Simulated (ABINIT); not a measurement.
SiO2 in ABINIT: the effect of functional

The system is SiO2.

```
Si O
1.0
     4.91656    0.00000    0.00000
    -2.45828    4.25786    0.00000
     0.00000    0.00000    5.43163
Si O
3 6
Direct
  0.46880 0.00000 0.66667
  0.53120 0.53120 0.00000
  0.00000 0.46880 0.33333
  0.73144 0.14454 0.45218
  0.85546 0.58690 0.11885
  0.41310 0.26856 0.78551
  0.26856 0.41310 0.21449
  0.58690 0.85546 0.88115
  0.14454 0.73144 0.54782
```

The cell comes from a database or a generator and needn't be the stable form of this composition.

Alike in all runs:

| Quantity | Value |
| --- | --- |
| Program | ABINIT 10.8.3 (patched build) |
| Task | band structure |
| Cutoff | 626 eV |
| k mesh | 6 × 6 × 5 |
| Occupations | fermi-dirac, width 0.05 eV |
| Spin | no spin polarisation |

```csv
functional,potentials or basis,gap on the mesh (eV),pressure (GPa),largest force (eV/Å)
PBE,JTH PAW PBE v2.0,?,?,?
LDA,JTH PAW LDA v2.0,5.68,-3.2,0.15
PBEsol,JTH PAW PBE v2.0,5.81,0.9,0.05
```

Problem. What does the run with functional PBE give?

Solution. gap on the mesh 5.93 eV; pressure 3.6 GPa; largest force 0.14 eV/Å.

Caveats: the atomic spheres overlap; the PAW data sets were made with another functional, which shifts forces and pressure a little (some runs).

Wall time of the runs with 9 atoms in the input: LDA band structure, 8.4 min on one thread of Arm Neoverse V1; PBEsol band structure, 9.8 min on one thread of Arm Neoverse V2; PBE band structure, 9.9 min on one thread of Arm Neoverse V1. Launch command: `abinit run.abi > log 2>&1`. Each time covers all that its run computed. The hosts were shared, so the times are rough.
